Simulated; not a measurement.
**Spin–orbit splittings in HfOs**

```
Hf Os
1.0
     3.24347    0.00000    0.00000
     0.00000    3.24347    0.00000
     0.00000    0.00000    3.24347
Hf Os
1 1
Direct
  0.00000 0.00000 0.00000
  0.50000 0.50000 0.50000
```

Atom numbers follow the list: Hf1, Os2.

The conventional cell has a = 3.243 Å, b = 3.243 Å, c = 3.243 Å, α = 90.00°, β = 90.00°, γ = 90.00°. Around Hf (atom 1) lie 8 Os at 2.81 Å. Os (atom 2) has 8 Hf at 2.81 Å as nearest neighbours.

The cell is the one relaxed in the Materials Project (mp-11452), not relaxed further here; entries there can be hypothetical.

All numbers are computed: DFT, PBE, all-electron LAPW, scalar-relativistic; DFT, PBE, all-electron LAPW, Dirac equation with spin-orbit coupling.

Settings: a Γ-centred 10×10×10 k mesh, Fermi–Dirac smearing of 0.08 eV, basis error target 0.25 meV/atom, no spin polarisation.

Levels between -8 and 5 eV, each run counted from its own valence-band top where it has a gap, else its Fermi level. Scalar levels are listed once for both spins; with the coupling every spinor state is counted. Levels near the edges of the range can cross them.

Question: At Γ (0.000, 0.000, 0.000) the scalar-relativistic levels are -5.34 (×2), -1.63 (×3), 2.46 (×2). What are they with spin–orbit coupling?

Answer: -5.34 (×4), -1.82 (×4), -1.22 (×2), 2.55 (×4).

Question: At X (0.000, 0.500, 0.000) the scalar-relativistic levels are -5.10, -4.52, -3.56, -1.80 (×2), -0.99, -0.70, 1.02, 1.30 (×2), 4.05. What are they with spin–orbit coupling?

Answer: -5.09 (×2), -4.53 (×2), -3.63 (×2), -2.14 (×2), -1.56 (×2), -0.95 (×2), -0.56 (×2), 1.08 (×2), 1.14 (×2), 1.56 (×2), 4.12 (×2).

Question: At M (0.500, 0.500, 0.000) the scalar-relativistic levels are -5.92, -5.62, -3.40 (×2), 0.48, 0.64, 0.78 (×2), 3.23. What are they with spin–orbit coupling?

Answer: -5.90 (×2), -5.61 (×2), -3.51 (×2), -3.29 (×2), 0.49 (×2), 0.67 (×2), 0.70 (×2), 0.71 (×2), 3.32 (×2).

Cost: of two timed runs behind this (inputs of 2 atoms), the shorter took 55 s of wall time and the longer 8.9 min, on one thread (processor not recorded). The program was a development build.
